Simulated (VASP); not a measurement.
A run of VASP 6.6.1:

POSCAR

```
Mn3AgN
1.0
    4.0195000000      0.0000000000      0.0000000000
    0.0000000000      4.0195000000      0.0000000000
    0.0000000000      0.0000000000      4.0195000000
Ag Mn N
1 3 1
Direct
    0.0000000000      0.0000000000      0.0000000000
    0.5000000000      0.5000000000      0.0000000000
    0.5000000000      0.0000000000      0.5000000000
    0.0000000000      0.5000000000      0.5000000000
    0.5000000000      0.5000000000      0.5000000000
```

Contents of INCAR.step1:

```
SYSTEM = Mn3AgN
PREC     = Accurate       ! precision mode
ENCUT    = 520            ! plane-wave cutoff, eV
EDIFF    = 1E-7           ! SCF threshold, eV
ISMEAR   = -1             ! smearing method
SIGMA    = 0.05           ! smearing width, eV
LREAL    = .FALSE.        ! projectors in reciprocal space
LASPH    = .TRUE.         ! aspherical terms in the spheres
NELM     = 100            ! most SCF steps
ALGO     = Normal         ! electronic algorithm
ISIF     = 2              ! what is computed and relaxed
LWAVE    = .FALSE.        ! write WAVECAR
LCHARG   = .TRUE.         ! write CHGCAR
ISPIN    = 2              ! spin polarisation
MAGMOM   = 0 4 4 4 0      ! initial moments
LORBIT   = 11             ! projections on sites
LMAXMIX  = 4              ! l up to which the mixer works
GGA      = PS             ! functional
NBANDS   = 40             ! bands
```

File KPOINTS.step1:

```
regular mesh
0
G
  5 5 5
  0 0 0
```

Contents of INCAR.step2:

```
SYSTEM = Mn3AgN
PREC     = Accurate       ! precision mode
ENCUT    = 520            ! plane-wave cutoff, eV
EDIFF    = 1E-7           ! SCF threshold, eV
ISMEAR   = 0              ! smearing method
SIGMA    = 0.05           ! smearing width, eV
LREAL    = .FALSE.        ! projectors in reciprocal space
LASPH    = .TRUE.         ! aspherical terms in the spheres
NELM     = 100            ! most SCF steps
ALGO     = Normal         ! electronic algorithm
ISIF     = 2              ! what is computed and relaxed
LWAVE    = .FALSE.        ! write WAVECAR
LCHARG   = .FALSE.        ! write CHGCAR
ISPIN    = 2              ! spin polarisation
MAGMOM   = 0 4 4 4 0      ! initial moments
LORBIT   = 11             ! projections on sites
LMAXMIX  = 4              ! l up to which the mixer works
GGA      = PS             ! functional
NBANDS   = 40             ! bands
ICHARG   = 11             ! starting density
```

File KPOINTS.step2:

```
path GXMGRX,MR
10
line-mode
reciprocal
 0.0000000000  0.0000000000  0.0000000000  G
 0.0000000000  0.5000000000  0.0000000000  X

 0.0000000000  0.5000000000  0.0000000000  X
 0.5000000000  0.5000000000  0.0000000000  M

 0.5000000000  0.5000000000  0.0000000000  M
 0.0000000000  0.0000000000  0.0000000000  G

 0.0000000000  0.0000000000  0.0000000000  G
 0.5000000000  0.5000000000  0.5000000000  R

 0.5000000000  0.5000000000  0.5000000000  R
 0.0000000000  0.5000000000  0.0000000000  X

 0.5000000000  0.5000000000  0.0000000000  M
 0.5000000000  0.5000000000  0.5000000000  R
```

Potentials or basis: VASP PAW PBE potentials, release 64 (Ag, Mn_pv, N).

Launch:

```sh
$ cat potpaw_PBE.64/Ag/POTCAR potpaw_PBE.64/Mn_pv/POTCAR potpaw_PBE.64/N/POTCAR > POTCAR
$ cp INCAR.step1 INCAR
$ cp KPOINTS.step1 KPOINTS
$ mpirun -np 1 vasp_std > vasp.out
$ cp INCAR.step2 INCAR
$ cp KPOINTS.step2 KPOINTS
$ mpirun -np 1 vasp_std > vasp.out
```

Hardware: 1 thread of AMD EPYC 9R45 96-Core Processor (Zen 5) (shared host).

**Question.** How long does it take, and how much memory?

**Answer.** It took 110 s on 1 thread of AMD EPYC 9R45 96-Core Processor (Zen 5) (shared host), peak memory 0.31 GiB. Counts: scf iterations 9, k points 60.
